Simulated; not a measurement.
## Compressing NbP2: a fit and a missing row

NbP2, C2/m, a = 8.818 Å, b = 3.240 Å, c = 7.495 Å, β = 118.9°. The structure is a Materials Project entry; whether it is the stable form wasn't checked. The program: PBEsol, PAW, 420 eV, Γ-centred 12×12×6 mesh on 6 atoms, Gaussian smearing 0.10 eV; no spin polarisation. Shape and atoms are relaxed at each volume; pressure is positive in compression.

```
V (Å³/atom) P (GPa)
     14.682    11.52
     15.150        ?
     15.619    -0.01
     16.087    -4.58
     16.556    -8.49
```

**Question.** Take V0 = 15.619 Å³/atom, count pressures from its P0 = -0.01 GPa, fit the third-order Birch–Murnaghan form to the other rows, and predict the missing pressure.

**Answer.** With the Eulerian strain f = ½[(V0/V)^(2/3) − 1] and y = (P − P0)/[3f(1 + 2f)^(5/2)], the form is the line y = B0 + 1.5 B0 (B0′ − 4) f. Rows (f, y): 0.02105, 164.7; -0.00974, 164.3; -0.01905, 163.5. Means f = -0.002580, y = 164.17; Σ(Δf)² = 0.0008809, ΣΔfΔy = 0.02263; the slope is their ratio. y = 164.2 + 25.69 f GPa, so B0 = 164.2 GPa and B0′ = 4 + 2 × (25.69)/(3 × 164.2) = 4.10. At V = 15.150, f = 0.01027, y = 164.46 and P = 5.32 GPa. The run gave 5.32 GPa, the same to the digits shown.

Wall times with 6 atoms in the input, where recorded: PBEsol cell relaxation, 90 s on one thread of AMD EPYC 9R45 (Zen 5); PBEsol fixed-volume relaxation (3 runs), 3.1 to 3.4 min each on one thread of Intel Xeon Platinum 8375C (Ice Lake). Each time covers all that its run computed. The hosts were shared, so the times are rough. The program was a development build.
